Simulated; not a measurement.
## KRb₂ScF₆ (Fm-3m): the band gap by level of theory

All numbers come from a PAW code. Computed at 0 K without zero-point motion; no magnetic order is allowed.

Structure: KRb₂ScF₆ (from a published structure), at its r2SCAN minimum. It is cubic, Fm-3m (No. 225); conventional cell a = 9.020 Å, 18.35 Å³ an atom. K has 6 F at 2.50 Å; Rb has 12 F at 3.20 Å; Sc has 6 F at 2.01 Å; F has 1 Sc at 2.01 Å and 1 K at 2.50 Å and 4 Rb at 3.20 Å.

```
K Rb Sc F
1.0
     0.00000    4.51019    4.51019
     4.51019    0.00000    4.51019
     4.51019    4.51019    0.00000
K Rb Sc F
1 2 1 6
Direct
  0.50000 0.50000 0.50000
  0.25000 0.25000 0.25000
  0.75000 0.75000 0.75000
  0.00000 0.00000 0.00000
  0.77710 0.22290 0.22290
  0.22290 0.77710 0.22290
  0.22290 0.77710 0.77710
  0.77710 0.22290 0.77710
  0.22290 0.22290 0.77710
  0.77710 0.77710 0.22290
```

Band edges at fixed r2SCAN geometry:

| level | k mesh | gap (eV) | kind | edges | least direct gap (eV) |
| --- | --- | --- | --- | --- | --- |
| PBE | 6×6×6 | 6.64 | direct | Γ | 6.64 |
| PBE+SOC | 6×6×6 | 6.63 | direct | Γ | 6.63 |
| r2SCAN | 6×6×6 | 7.44 | direct | Γ | 7.44 |
| HSE06 | 4×4×4 | 8.68 | direct | Γ | 8.68 |
| PBE0 | 4×4×4 | 9.45 | direct | Γ | 9.45 |

PBE: smearing of 0.02 eV; the others have fixed occupations.
Wave cutoffs: 420 eV, 500 eV (r2SCAN).
Points off the special ones are mesh points or PBE's searched band edges, reused at the other levels.

The HSE06 gap is direct at Γ: 8.68 eV. Spin-orbit coupling changes the PBE gap by -0.01 eV, to 6.63 eV.

r2SCAN covers 39 % of the step from PBE to HSE06. For gaps to 0.1 eV, spin-orbit coupling (up to 0.01 eV here) can be left out. Among these functionals the gap stays direct.

r2SCAN (ground state on 4×4×4): ε∞: 2.05 in all directions. Born charges, averaged over directions: K +1.24, Rb +1.21, Sc +3.33, F -1.16 e.

Only the levels marked +SOC include spin-orbit coupling.

The meshes of the hybrids are coarse, so their gaps aren't converged to the digits shown.

Cost: 8 timed runs behind this (inputs of 10 atoms) needed 6.3 s to 1.8 min of wall time each (median 18 s), on 2 threads of AMD EPYC 7R13 (Zen 3), plus one NVIDIA H100 GPU for 3 of the runs. Of these: PBE band structure, 6.3 s on 2 threads; r2SCAN single point, 7.4 s on 2 threads; PBE relaxation, 12 s on 2 threads; r2SCAN relaxation, 15 s on 2 threads; HSE06 single point, 1.7 min on one NVIDIA H100 GPU, with 2 threads; PBE0 single point, 1.8 min on one NVIDIA H100 GPU, with 2 threads. The times give a sense of scale, and aren't a controlled comparison. The hosts were shared, so the times are rough. The program was a development build.
